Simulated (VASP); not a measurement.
# TiAu: equation of state with LDA

Crystal: TiAu.

```
Au Ti
1.0
     2.85890    0.00000    0.00000
    -1.42945    2.47588    0.00000
     0.00000    0.00000    4.54112
Au Ti
1 1
Direct
  0.33333 0.66667 0.50000
  0.00000 0.00000 0.00000
```

Measurements of this composition are mostly on another form, of space group No. 51.

```json
{"Program": "VASP 6.6.1", "Task": "equation of state", "Functional": "LDA", "Potentials or basis": "VASP PAW LDA potentials, release 64 (Au, Ti_sv)", "Cutoff": "520 eV", "k mesh": "8 × 8 × 6", "Occupations": "fermi-dirac, width 0.05 eV", "Spin": "no spin polarisation", "Ladder": "gaps", "Further INCAR settings": "ALGO = Normal; EDIFF = 1e-07"}
```

The equilibrium volume is 16.08 Å³/atom. The bulk modulus at fixed shape and positions is 166 GPa and the pressure derivative of the bulk modulus is 4.8 (rough: it moves with the points fitted).

Energy against volume, from the lowest point:
| volume (Å³/atom) | energy (meV/atom) |
| --- | --- |
| 15.429 | 14.58 |
| 15.750 | 3.55 |
| 16.072 | 0.00 |
| 16.393 | 3.11 |
| 16.715 | 12.17 |

All runs of the series together: 2.5 min on 1 thread of AMD EPYC 7R43 64-Core Processor (Zen 3), with other jobs on the host.

Caveat: the cell was scaled at fixed shape and fractional positions, which overstates the stiffness of a crystal with free parameters, most of all of layers and chains. Spin-orbit coupling is left out, which matters for the levels of Au.
